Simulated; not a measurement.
K2HgS2 — K-41 NMR of the central transition

Cell: a computed structure from the Materials Project (it need not be an observed phase), taken as it stands.

Space group Pbcm (No. 57); a = 10.8274, b = 8.0630, c = 7.0920 Å.

| site | Wyckoff | site symmetry | x | y | z |
| --- | --- | --- | --- | --- | --- |
| K1 | 4d | ..m | 0.8875 | 0.9519 | 0.7500 |
| K3 | 4c | 2.. | 0.3954 | 0.2500 | 0.5000 |
| Hg | 4d | ..m | 0.2853 | 0.8366 | 0.7500 |
| S13 | 4d | ..m | 0.1646 | 0.0761 | 0.7500 |
| S14 | 4d | ..m | 0.6078 | 0.4149 | 0.2500 |

One atom of each set is listed.

All values are calculated (DFT, PBE, plane waves and PAW, scalar-relativistic, 420 eV cutoff, Γ-centred 3×4×4 k-points, Fermi–Dirac smearing 0.02 eV), not measured.

K-41 has I = 3/2 and Q = 73.40 mb (Pyykkö 2018); at 35.2 T its Larmor frequency is ν₀ = 38.4 MHz. Only the quadrupole interaction is simulated: positions count from each site's isotropic chemical shift, and J coupling is left out, as are shift anisotropy and dipolar coupling, which fast spinning averages.

(1) Simulate the second-order pattern (fast magic-angle spinning, Gaussian broadening 0.8 kHz) of site K1 (5 S at 3.08–3.60 Å; also 2 K at 3.90 Å).

Answers

(1) The calculation gives C_Q = -3.28 MHz and η = 0.19, so ν_Q = 1.64 MHz and the centre of gravity lies at -184 ppm (-7.07 kHz).

| offset (kHz) | height |
| --- | --- |
| -18.25 | 0 |
| -17.49 | 4 |
| -16.73 | 8 |
| -15.97 | 8 |
| -15.21 | 8 |
| -14.45 | 9 |
| -13.69 | 9 |
| -12.93 | 10 |
| -12.16 | 21 |
| -11.40 | 51 |
| -10.64 | 80 |
| -9.88 | 85 |
| -9.12 | 66 |
| -8.36 | 59 |
| -7.60 | 56 |
| -6.84 | 56 |
| -6.07 | 58 |
| -5.31 | 63 |
| -4.55 | 75 |
| -3.79 | 100 |
| -3.03 | 91 |
| -2.27 | 67 |
| -1.51 | 25 |
| -0.75 | 1 |

Run time: the run behind this (20 atoms in its input) took 1.9 min (wall time) on one thread of Arm Neoverse V2. The command was `dft run input.yaml --threads 1 --pin off --max-ram 2560MiB --backend cpu --events-out ev --progress --plain --runs-dir out`. The host was shared with other jobs. The program was a development build.
